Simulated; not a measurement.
The cell is COD entry 9008865, as deposited and not checked against the literature; nothing was relaxed. The listed cell was then made from it by scaling, straining or moving an atom.

An input for CuCl: DFT, PBE, all-electron PAW with datasets made for the crystal, scalar-relativistic.

Command: `dft run input.yaml --threads 1 --pin off --max-ram 6144MiB --backend cpu --events-out ev --progress --plain --runs-dir out` The run took 33 s on 1 thread of Intel(R) Xeon(R) Platinum 8488C (Sapphire Rapids) (shared host), peak memory 0.95 GiB.

```yaml
crystal:
  lattice:
    - [3.9229904202, 0.0, 0.0]
    - [-1.9614952101, 3.3974093628, 0.0]
    - [0.0, 0.0, 6.4413290603]
  atoms:
    - { symbol: Cu, position: [0.3333333333, 0.6666666667, 0.0] }
    - { symbol: Cu, position: [0.6666666667, 0.3333333333, 0.5] }
    - { symbol: Cl, position: [0.3333333333, 0.6666666667, 0.385] }
    - { symbol: Cl, position: [0.6666666667, 0.3333333333, 0.885] }
kpoints:
  mp_grid: { grid: [12, 12, 7] }
scf:
  occupations: { method: fermi_dirac, width: 0.03 }
hamiltonian:
  xc: pbe
  pseudopotentials: { kind: all_electron, datasets: crystal }
output:
  forces: true
  stress: true
  eigenvalues: true
  efg: { contact_densities: true }
```

The results part of the log:

```
SCF 1 converged in 10 iterations: F = -115186.099060 eV  dr2 = 5.29e-8
  Residual-converged pass: ⟨swp⟩=4.0  Hψ=5283  notcnv=0  max |occ|·‖R‖ = 6.6e-6 eV (tolerance 6.7e-6 eV)  dr2=4.98e-8  dr2_onsite=3.57e-8  max |Δocc| = 1.8e-11
  greatest PAW one-centre occupation: 0.946 electrons in one spin orbital (limit 2), on the Cu atom at site 1 (counted from 0), in its partial waves of l = 2
SCF converged after 10 iterations
Free energy (F): -115186.099060 eV
Harris-Foulkes:  -115186.099060 eV  (|F-HF|=1.14e-8)
Internal energy: -115186.099057 eV  (E = F + TS)
E sigma→0 (E₀):  -115186.099059 eV
Entropy (-TS):   -0.000003 eV (-0.001 meV/atom)
Past the cutoff: the bands carry plane waves up to 1.75 times it, of which those up to 1.5 times it add -0.000303 eV an atom, each by itself; the spheres take 0.000342 eV an atom off the energy for waves past 1.75 times it
By the cutoff:   a pressure is off by up to 0.008 GPa (1.2 times the spheres' own share and the shells' term, over an atom's volume, and 0.004 GPa: a bound that held against runs at twice the plane waves)
Past the cutoffs: a stress includes 0.0030 GPa for waves and charges beyond them, in addition to the slope of what the spheres take
In the spheres:  the bands' charges fall short by 1.2e-7 e at most (sound up to 1e-3), those of shells solved beside the bands by 4.8e-8 e (sound up to 5e-4)
Fermi energy:    6.947628 eV
--- Per-component energies (eV) ---
  The terms above E_closure are by the made datasets' own strengths, without shells solved beside the bands.
--- Forces (eV/Å), atoms counted from 1 ---
  atom   1  Cu    -0.00000000     0.00000000     0.03672077
  atom   2  Cu    -0.00000000    -0.00000000     0.03672077
  atom   3  Cl     0.00000000    -0.00000000    -0.03669438
  atom   4  Cl     0.00000000     0.00000000    -0.03669438
  max |Σ_I F_I| component: 5.28e-5 eV/Å
--- Stress (GPa, compression-positive) ---
       -2.638130       0.000000       0.000000
        0.000000      -2.638130       0.000000
        0.000000       0.000000      -2.975545
  P = ⅓ Tr σ = -2.7506 GPa (-27.506 kbar)
  It holds what live shells' own plane waves past their cutoff add
--- PAW observables at the nuclei: V_zz in 10²¹ V/m², potentials from the cell's mean, atoms counted from 1 ---
  atom   1  Cu V_zz =    +0.924960   η = 0.0000   by run symmetry: allowed
            electrostatic potential = -3753.272935 V   contact ρ = 147604.821748 e/Å³
  atom   2  Cu V_zz =    +0.924960   η = 0.0000   by run symmetry: allowed
            electrostatic potential = -3753.272935 V   contact ρ = 147604.821748 e/Å³
  atom   3  Cl V_zz =    -1.059348   η = 0.0000   by run symmetry: allowed
            electrostatic potential = -1773.691463 V   contact ρ = 24119.935696 e/Å³
  atom   4  Cl V_zz =    -1.059348   η = 0.0000   by run symmetry: allowed
            electrostatic potential = -1773.691463 V   contact ρ = 24119.935696 e/Å³
--- Band table (eV; the first three rows and the last of 76) ---
  k-point 0: bands = ["-9.9928", "-9.6392", "0.5700", "1.9518", "1.9518", "2.0075", "2.0075", "2.1918", "5.3325", "5.3325", "5.5036", "5.5036", "5.5690", "6.2912", "6.2912", "6.4833", "6.7002", "6.7002", "7.1278", "9.2002"]
  k-point 1: bands = ["-9.9762", "-9.6577", "0.6326", "1.9541", "1.9541", "2.0042", "2.0042", "2.0813", "5.3431", "5.3431", "5.4980", "5.4980", "5.6102", "6.3084", "6.3084", "6.3793", "6.6777", "6.6777", "7.3715", "9.1864"]
  k-point 2: bands = ["-9.9293", "-9.7090", "0.8142", "1.7988", "1.9606", "1.9606", "1.9952", "1.9952", "5.3718", "5.3718", "5.4802", "5.4802", "5.7227", "6.2145", "6.3589", "6.3589", "6.6156", "6.6156", "7.8855", "9.1122"]
  k-point 75: bands = ["-9.5368", "-9.5368", "0.7450", "0.7450", "1.3018", "1.3928", "2.1331", "2.1331", "5.2415", "5.2735", "5.4833", "5.4833", "5.6721", "5.6828", "5.6828", "5.7031", "5.9774", "5.9774", "10.8619", "10.8619"]
```
